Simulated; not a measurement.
Two states of CuF2

```
Cu F
1.0
     3.33760    0.00000    0.00000
     0.00000    4.60849    0.00000
    -2.79440    0.00000    4.63050
Cu F
2 4
Direct
  0.00000 0.00000 0.00000
  0.00000 0.50000 0.50000
  0.25580 0.29680 0.29510
  0.74420 0.79680 0.20490
  0.74420 0.70320 0.70490
  0.25580 0.20320 0.79510
```

Single point with r2SCAN. Cutoff 500 eV, PAW datasets, 6×4×4 Γ-centred k mesh, tetrahedron filling.

State A: Cu1 down, Cu2 up (collinear spin). State B: Cu1 up, Cu2 up (collinear spin).

Problem. Which state is lower, and how do they differ?

Solution. State A is lower by 6.1 meV an atom at zero smearing.

```json
{"state": "A", "free energy (meV/atom)": "0.0", "largest moment in a small sphere (μB)": "0.75", "net moment (μB/cell)": "0.00", "gap on mesh (eV)": "1.12", "pressure (GPa)": "-4.7", "largest force (eV/Å)": "0.21"}
{"state": "B", "free energy (meV/atom)": "6.1", "largest moment in a small sphere (μB)": "0.79", "net moment (μB/cell)": "2.00", "gap on mesh (eV)": "0.70", "pressure (GPa)": "-4.5", "largest force (eV/Å)": "0.10"}
```

Origin: a database entry at a rescaled volume. Caveats: empty levels are not fully converged; forces and stress under tetrahedra may miss the slope of the energy.

Of two timed runs behind this (inputs of 6 atoms), the shorter took 1.7 min of wall time and the longer 3.3 min, on one thread (processor not recorded). The program was a development build.
